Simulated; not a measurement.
# CdInS2 (P1): convergence with wavefunction cutoff

Aim: find how far wavefunction cutoff must go before the results for CdInS2 settle, at PBE. This setting moves, with any that are tied to it; all else stays.

All numbers are computed with an electronic-structure code; they aren't measurements. Logs are shortened: lines on timing, memory, paths and dates and some standing lists are left out, and cuts for length are marked.

## 1. The cell of the first run

The typed cell holds 4 atoms: a = 3.869 Å, b = 3.869 Å, c = 6.811 Å, α = 90.00°, β = 90.00°, γ = 120.00°.

The cell comes from a database or a generator and needn't be the stable form of this composition.

The cell isn't the ideal one: atoms moved at random, drawn with an rms of 0.05 Å.

## 2. With wavefunction cutoff 200 eV

File input.yaml:

```yaml
crystal:
  lattice:
    - [3.8694961422, 0.0, 0.0]
    - [-1.9347480711, 3.351081959, 0.0]
    - [0.0, 0.0, 6.810529]
  atoms:
    - { symbol: In, position: [0.010585, 0.009661, 0.501586] }
    - { symbol: Cd, position: [-0.003257, -0.000906, -0.000251] }
    - { symbol: S, position: [0.346299, 0.689095, 0.245201] }
    - { symbol: S, position: [0.675566, 0.333135, 0.753047] }
hamiltonian:
  xc: pbe
  pseudopotentials: { kind: paw }
kpoints:
  mp_grid: { grid: [6, 6, 3] }
scf:
  occupations: { method: fermi_dirac, width: 0.1 }
output:
  forces: true
  stress: true
  eigenvalues: true
basis:
  ecutwfc: "200 eV"
```

Potentials or basis: built-in PAW.

Started as:

```console
dft run input.yaml --threads 2 --pin off --max-ram 5632MiB --backend cpu --events-out ev --progress --plain --runs-dir out
```

Run time: 2.5 s. Hardware: 2 threads of Arm Neoverse V1, shared host; peak memory 0.3 GiB.

Results:

* Free energy: -15636.6635 eV
* Pressure: -0.6 GPa
* Largest force: 0.214 eV/Å
* Band gap on the k mesh: none (metal or under the smearing width)

## 3. With wavefunction cutoff 250 eV

Changes to input.yaml since step 2:

```diff
@@ -22,2 +22,2 @@
 basis:
-  ecutwfc: "200 eV"
+  ecutwfc: "250 eV"
```

Potentials or basis: built-in PAW.

Started as:

```console
dft run input.yaml --threads 2 --pin off --max-ram 5632MiB --backend cpu --events-out ev --progress --plain --runs-dir out
```

Run time: 3.2 s. Hardware: 2 threads of Arm Neoverse V1, shared host; peak memory 0.32 GiB.

What came out:

| Quantity | Value |
| --- | --- |
| Free energy | -15655.4542 eV |
| Pressure | 0.4 GPa |
| Largest force | 0.216 eV/Å |
| Band gap on the k mesh | none (metal or under the smearing width) |

## 4. With wavefunction cutoff 300 eV

Changes to input.yaml since step 3:

```diff
@@ -22,2 +22,2 @@
 basis:
-  ecutwfc: "250 eV"
+  ecutwfc: "300 eV"
```

Started as:

```console
dft run input.yaml --threads 2 --pin off --max-ram 5632MiB --backend cpu --events-out ev --progress --plain --runs-dir out
```

It took 3.6 s on 2 threads of Arm Neoverse V1, shared host; peak memory 0.34 GiB.

Results:

```
Free energy            : -15657.8150 eV
Pressure               : 0.1 GPa
Largest force          : 0.200 eV/Å
Band gap on the k mesh : none (metal or under the smearing width)
```

## 5. With wavefunction cutoff 350 eV

Changes to input.yaml since step 4:

```diff
@@ -22,2 +22,2 @@
 basis:
-  ecutwfc: "300 eV"
+  ecutwfc: "350 eV"
```

Started as:

```console
dft run input.yaml --threads 2 --pin off --max-ram 5632MiB --backend cpu --events-out ev --progress --plain --runs-dir out
```

Wall time 4.5 s (2 threads of Arm Neoverse V1, shared host); peak memory 0.35 GiB.

What came out:

```
Free energy            : -15658.0065 eV
Pressure               : 0.1 GPa
Largest force          : 0.193 eV/Å
Band gap on the k mesh : none (metal or under the smearing width)
```

## 6. With wavefunction cutoff 400 eV

Changes to input.yaml since step 5:

```diff
@@ -22,2 +22,2 @@
 basis:
-  ecutwfc: "350 eV"
+  ecutwfc: "400 eV"
```

Potentials or basis: built-in PAW.

Started as:

```console
dft run input.yaml --threads 2 --pin off --max-ram 5632MiB --backend cpu --events-out ev --progress --plain --runs-dir out
```

It took 5.4 s on 2 threads of Arm Neoverse V1, shared host; peak memory 0.38 GiB.

It converged, with:

- Free energy: -15658.0137 eV
- Pressure: 0.1 GPa
- Largest force: 0.193 eV/Å
- Band gap on the k mesh: none (metal or under the smearing width)

## 7. With wavefunction cutoff 450 eV

Changes to input.yaml since step 6:

```diff
@@ -22,2 +22,2 @@
 basis:
-  ecutwfc: "400 eV"
+  ecutwfc: "450 eV"
```

Started as:

```console
dft run input.yaml --threads 2 --pin off --max-ram 5632MiB --backend cpu --events-out ev --progress --plain --runs-dir out
```

Wall time 5.9 s (2 threads of Arm Neoverse V1, shared host); peak memory 0.39 GiB.

The run converged. Its results:

```yaml
Free_energy: -15658.0173 eV
Pressure: 0.1 GPa
Largest_force: 0.192 eV/Å
Band_gap_on_the_k_mesh: none (metal or under the smearing width)
```

## 8. With wavefunction cutoff 500 eV

Changes to input.yaml since step 7:

```diff
@@ -22,2 +22,2 @@
 basis:
-  ecutwfc: "450 eV"
+  ecutwfc: "500 eV"
```

Started as:

```console
dft run input.yaml --threads 2 --pin off --max-ram 5632MiB --backend cpu --events-out ev --progress --plain --runs-dir out
```

It took 7.6 s on 2 threads of Arm Neoverse V1, shared host; peak memory 0.42 GiB.

It converged, with:

| Quantity | Value |
| --- | --- |
| Free energy | -15658.0191 eV |
| Pressure | 0.1 GPa |
| Largest force | 0.192 eV/Å |
| Band gap on the k mesh | none (metal or under the smearing width) |

## 9. With wavefunction cutoff 600 eV

Changes to input.yaml since step 8:

```diff
@@ -22,2 +22,2 @@
 basis:
-  ecutwfc: "500 eV"
+  ecutwfc: "600 eV"
```

Potentials or basis: built-in PAW.

Started as:

```console
dft run input.yaml --threads 2 --pin off --max-ram 5632MiB --backend cpu --events-out ev --progress --plain --runs-dir out
```

It took 10 s on 2 threads of Arm Neoverse V1, shared host; peak memory 0.47 GiB.

It converged, with:

- Free energy: -15658.0197 eV
- Pressure: 0.1 GPa
- Largest force: 0.192 eV/Å
- Band gap on the k mesh: none (metal or under the smearing width)

## 10. With wavefunction cutoff 800 eV

Changes to input.yaml since step 9:

```diff
@@ -22,2 +22,2 @@
 basis:
-  ecutwfc: "600 eV"
+  ecutwfc: "800 eV"
```

Potentials or basis: built-in PAW.

Started as:

```console
dft run input.yaml --threads 2 --pin off --max-ram 5632MiB --backend cpu --events-out ev --progress --plain --runs-dir out
```

Output:

```text
Warning: RAYON_NUM_THREADS=2 ignored (pool sized by the plan → 2); use --threads N
Engine: dft, aarch64-unknown-linux-gnu
Pseudopotentials: kind: paw
Pseudopotential: In, paw, valence charge 13, recommended cutoff 420 eV (normal), In.paw
Pseudopotential: Cd, paw, valence charge 20, recommended cutoff 420 eV (normal), Cd.paw
Pseudopotential: S, paw, valence charge 6, recommended cutoff 420 eV (normal), S.paw
Functional definition: PBE
  parameter kappa = 0.804
  parameter beta = 0.06672455060314922
  exchange = pbe_x(kappa = kappa, mu = beta*pi^2/3)
  correlation = pbe_c(beta = beta)
Crystal: 4 atoms, lattice volume = 88.312 Å³
Basis set: ecut = 800 eV, 4477 PW (Γ), exchange–correlation on 72×72×128 points (8 copies of the dense FFT grid, shifted against one another)
Bands: 27, of which v1, the nominal top of the filled ones, is band 23 counted from 1 (22 counted from 0)
Symmetry: 1 space group operations
Space group: P1 (ITA 1), of the structure as read, at distance tolerance 4.5e-5 Å
k-points: 56 of 108 (time reversal used)
Non-local potential: In, projectors of the file, l = 0: 2, l = 1: 2, l = 2: 2, l = 3: 2
Non-local potential: Cd, projectors of the file, l = 0: 3, l = 1: 2, l = 2: 2, l = 3: 1
Non-local potential: S, projectors of the file, l = 0: 2, l = 1: 2, l = 2: 2
PAW form: soft (Blöchl's): semilocal exchange-correlation on the pseudo side does not see the compensation charge
PAW one-centre angular grid: In, 590 points (default); XC on 64 Gauss nodes
PAW one-centre angular grid: Cd, 590 points (default); XC on 64 Gauss nodes
PAW one-centre angular grid: S, 110 points (default); XC on 64 Gauss nodes
Initial density: superposition of atomic densities (neutral atoms: chi_scale 0, normalization atom), corrected by the library's trained network
Initial wavefunctions: pseudopotential atomic-orbital guess
Functional: x = pbe(κ = 0.804, μ = 0.2195149727645171), c = pbe(β = 0.06672455060314922)
SCF iter   1: F=—  HF=-15658.020579 eV  |F-HF|=—  |Δ(HF+E_count)|=         —  Δρ=1.85e-3  dr2=5.33e-3  ethr=1.77e-3  ⟨swp⟩=5.4  Hψ=6068  notcnv=0
preconditioner: auto → Kerker (q_TF=auto, 2.438 Å⁻¹)  [metal: Δε(μ)=0.043 eV  Ē_g=12.123 eV  σ=0.100 eV  W_gap=0.11  n_scr=22 (ndim 8)  ℏωp=24.0 eV  f_vac=0.006  D(μ)=1.39/eV (n_scr^D=2)]
SCF iter   2: F=—  HF=-15658.020225 eV  |F-HF|=—  |Δ(HF+E_count)|=   3.54e-4  Δρ=1.01e-3  dr2=1.90e-3  ethr=1.19e-5  ⟨swp⟩=2.8  Hψ=2881  notcnv=0
SCF iter   3: F=—  HF=-15658.019932 eV  |F-HF|=—  |Δ(HF+E_count)|=   2.93e-4  Δρ=2.17e-4  dr2=1.23e-4  ethr=4.23e-6  ⟨swp⟩=2.0  Hψ=1880  notcnv=0
SCF iter   4: F=—  HF=-15658.019922 eV  |F-HF|=—  |Δ(HF+E_count)|=   1.02e-5  Δρ=8.84e-5  dr2=2.35e-5  ethr=2.73e-7  ⟨swp⟩=2.6  Hψ=2430  notcnv=0
SCF iter   5: F=—  HF=-15658.019983 eV  |F-HF|=—  |Δ(HF+E_count)|=   6.07e-5  Δρ=3.56e-5  dr2=3.00e-6  ethr=5.22e-8  ⟨swp⟩=2.0  Hψ=2113  notcnv=0
SCF iter   6: F=—  HF=-15658.019983 eV  |F-HF|=—  |Δ(HF+E_count)|=   4.22e-7  Δρ=1.91e-5  dr2=3.08e-7  ethr=6.68e-9  ⟨swp⟩=2.0  Hψ=2159  notcnv=0
SCF iter   7: F=-15658.019983 eV  HF=-15658.019983 eV  |F-HF|=4.25e-9  |Δ(HF+E_count)|=   6.65e-8  Δρ=4.36e-6  dr2=2.20e-8  ethr=2.22e-10  ⟨swp⟩=5.9  Hψ=6544  notcnv=0
SCF 1 converged in 7 iterations: F = -15658.019983 eV  dr2 = 2.20e-8
SCF converged after 7 iterations
Free energy (F): -15658.019983 eV
Harris-Foulkes:  -15658.019983 eV  (|F-HF|=4.25e-9)
Internal energy: -15657.975857 eV  (E = F + TS)
E sigma→0 (E₀):  -15657.997920 eV
Entropy (-TS):   -0.044126 eV (-11.032 meV/atom)
Fermi energy:    9.464869 eV
--- Per-component energies (eV) ---
  E_band       = -492.479042
  E_kinetic    = 958.418448
  E_local      = -5156.689962  (includes V_loc(G=0)·N_el)
  E_nonlocal   = 458.672193
  E_hartree    = 2297.357059
  E_xc         = -585.567611
  E_vxc        = -494.744745  (∫ρ·V_xc dr)
  E_paw        = -9438.408169  (= ΣΔE_a)
  E_vpaw       = -852.854481  (= ΣTr[D̂ρ^β])
  E_aug_tail   = 0.000003  (compensation charges beyond the density's cutoff)
  E_ewald      = -4191.757817
  E_smearing   = -0.044126  (= −TS)
  E_closure    = -0.000000  (closes the sum)
  Σ components = -15658.019983   (vs F -15658.019983, Δ=0.00e0)
--- Forces (eV/Å), atoms counted from 1 ---
  atom   1  In     0.00673664     0.01313588    -0.09906699
  atom   2  Cd     0.04682999     0.04707314     0.05476681
  atom   3  S     -0.00691388    -0.09347527    -0.13906700
  atom   4  S     -0.04665733     0.03325934     0.18337341
  max |Σ_I F_I| component: 6.91e-6 eV/Å
--- Stress (GPa, compression-positive) ---
        0.042179      -0.002812      -0.086735
       -0.002812       0.030441       0.126899
       -0.086735       0.126899       0.176262
  P = ⅓ Tr σ = 0.0830 GPa (0.830 kbar)
--- Band table (eV; the first three rows and the last of 56) ---
  k-point 0: bands = ["-93.2094", "-54.2831", "-54.2789", "-54.2740", "-5.2123", "-5.2036", "-5.1996", "-5.1362", "-5.1350", "-4.4583", "-3.5600", "0.6004", "0.6652", "0.6841", "0.8810", "0.8849", "2.6847", "6.8960", "7.3596", "7.5017", "7.6384", "7.9341", "7.9535", "11.3415", "13.8925", "14.2335", "14.4356"]
  k-point 1: bands = ["-93.2094", "-54.2831", "-54.2789", "-54.2740", "-5.2077", "-5.2033", "-5.1973", "-5.1358", "-5.1347", "-4.2775", "-3.8247", "0.6509", "0.6620", "0.6812", "0.8792", "0.8830", "3.2600", "5.1488", "7.4981", "7.5951", "7.8267", "7.8575", "9.4230", "11.0202", "13.8573", "14.3105", "14.4276"]
  k-point 2: bands = ["-93.2094", "-54.2831", "-54.2792", "-54.2740", "-5.2775", "-5.1937", "-5.1858", "-5.1558", "-5.1342", "-4.2513", "-3.3979", "0.6376", "0.6947", "0.7370", "0.8698", "0.8916", "2.9561", "5.5928", "6.7642", "7.0125", "7.0289", "7.9264", "9.4073", "12.1812", "12.4555", "13.7943", "14.6008"]
  k-point 55: bands = ["-93.2093", "-54.2831", "-54.2792", "-54.2750", "-5.4840", "-5.1992", "-5.1717", "-5.1268", "-5.0853", "-3.4733", "-2.9310", "0.6921", "0.7187", "0.7534", "1.0120", "1.0422", "3.0296", "3.8278", "5.7683", "6.5588", "6.8298", "7.3218", "8.5850", "10.4495", "12.9219", "13.4050", "14.2039"]
```

It took 13 s on 2 threads of Arm Neoverse V1, shared host; peak memory 0.58 GiB.

What came out:

| Quantity | Value |
| --- | --- |
| Free energy | -15658.0200 eV |
| Pressure | 0.1 GPa |
| Largest force | 0.192 eV/Å |
| Band gap on the k mesh | none (metal or under the smearing width) |

## 11. The series at a glance

```
wavefunction cutoff  energy less the tightest run, at zero smearing (meV/atom)  pressure (GPa)  largest force (eV/Å)  SCF cycles  CPU time (s)  peak memory (GiB)
             200 eV                                                    5339.08           -0.58                 0.214           8           4.8                0.3
             250 eV                                                     641.41            0.36                 0.216           8           6.2               0.32
             300 eV                                                      51.25            0.08                 0.200           7             7               0.34
             350 eV                                                       3.36            0.10                 0.193           7           8.7               0.35
             400 eV                                                       1.57            0.09                 0.193           7            11               0.38
             450 eV                                                       0.68            0.09                 0.192           7            12               0.39
             500 eV                                                       0.23            0.08                 0.192           7            15               0.42
             600 eV                                                       0.07            0.08                 0.192           7            21               0.47
             800 eV                                                       0.00            0.08                 0.192           7            26               0.58
```

Against the tightest run, the energy stays within 1 meV/atom from 450 eV on; the pressure stays within 0.1 GPa from 300 eV on; the largest force stays within 0.005 eV/Å from 350 eV on. The tightest run that finished is the yardstick and may itself not be fully converged.
